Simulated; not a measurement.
CaSe:

```
Se Ca
1.0
     0.00000    3.30000    3.30000
     3.30000    0.00000    3.30000
     3.30000    3.30000    0.00000
Se Ca
1 1
Direct
  0.25000 0.25000 0.25000
  0.00000 0.00000 0.00000
```

The cell comes from a database or a generator and needn't be the stable form of this composition.

- Program: an electronic-structure code
- Task: single point
- Functional: PBE
- Potentials or basis: built-in PAW
- Cutoff: 420 eV (not typed: the program's choice for these potentials)
- k mesh: 7 × 7 × 7
- Occupations: fermi-dirac, width 0.05 eV
- Spin: no spin polarisation

On this cell: pressure -0.2 GPa; largest force zero by symmetry; band gap on the k mesh 3.15 eV, indirect (least direct gap 3.24 eV).

The same run follows on a disturbed copy (atoms moved at random, drawn with an rms of 0.05 Å):

```
Se Ca
1.0
     0.00000    3.30000    3.30000
     3.30000    0.00000    3.30000
     3.30000    3.30000    0.00000
Se Ca
1 1
Direct
  0.25606 0.24365 0.24714
  0.99274 0.00737 0.99685
```

Question: What does the disturbed cell give?

Answer: The energy moves by +3.7 meV/atom; pressure -0.1 GPa; largest force 0.235 eV/Å; band gap on the k mesh 3.12 eV, indirect (least direct gap 3.19 eV).

Forces on the atoms (eV/Å):
```
Se   0.165 -0.167 -0.017
Ca  -0.165  0.167  0.017
```

Stress tensor (GPa, compression positive):
```
-0.14 -0.03 -0.51
-0.03 -0.14  0.50
-0.51  0.50 -0.10
```

Caveats: odd divisions of the mesh miss points on the zone boundary, where band edges often lie, so the gap on the mesh can be too wide.

A k mesh can miss the band edges.

Of two timed runs behind this (PBE single point; inputs of 2 atoms), the shorter needed 1.1 s of wall time and the longer 8.1 s, on 2 threads of Arm Neoverse V2. Launch command: `dft run input.yaml --threads 2 --pin off --max-ram 5120MiB --backend cpu --events-out ev --progress --plain --runs-dir out`. The hosts were shared, so the times are rough. The program was a development build.
